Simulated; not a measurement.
**Stiffness of Na$_{2}$S from strained cells**

```yaml
crystal:
  lattice:
    - [0.00000, 3.26300, 3.26300]
    - [3.26300, 0.00000, 3.26300]
    - [3.26300, 3.26300, 0.00000]
  atoms:
    - { symbol: Na, position: [0.25000, 0.25000, 0.25000] }
    - { symbol: Na, position: [0.75000, 0.75000, 0.75000] }
    - { symbol: S, position: [0.00000, 0.00000, 0.00000] }
```

Atom numbers follow the list: Na1, Na2, S3.

The cell is COD entry 1011374, as deposited and not checked against the literature; nothing was relaxed.

The calculation used an electronic-structure code, DFT, PBEsol, all-electron LAPW, scalar-relativistic.

Numerical set-up: a Γ-centred 8×8×8 k mesh, Fermi–Dirac smearing of 0.02 eV, basis error target 1 meV/atom, no spin polarisation.

The unstrained cell is at -0.32 GPa. Large strains and very small stresses are left out. Each strain is applied once, with fractional coordinates held (clamped ions), and σ below is the change of stress, positive in tension. One finite strain gives stress–strain coefficients at this pressure with an error of the order of the strain times third-order constants, a few per cent for each per cent of strain.

Estimate the stiffness probed by this change, and the stress that it gives: equal xy, yz and zx engineering shear strains of -1 %.

σxy = -0.21 GPa and γxy = 2εxy = -0.0100, so C44 (clamped ions) = σxy/γxy = 21 GPa.

With equal xy, yz and zx engineering shear strains of +1 %, the run gives σxy = 0.19 GPa and γxy = 2εxy = 0.0100. Which stiffness follows?

C44 (clamped ions) = σxy/γxy = 19 GPa.

The two estimates of C44 (clamped ions) differ. Why, and which value is best?

Finite strains add third-order terms, which change sign with the strain; interpolating the two linearly to zero strain gives 20 GPa, the better value.

Cost: 3 timed runs behind this (inputs of 3 atoms) took 6.4 to 13 s of wall time each, on one thread of Arm Neoverse V2 or Intel Xeon 6975P-C (Granite Rapids). Launch command: `dft run input.yaml --threads 1 --pin off --max-ram 4096MiB --backend cpu --events-out ev --progress --plain --runs-dir out`. The hosts were shared with other jobs. The program was a development build.
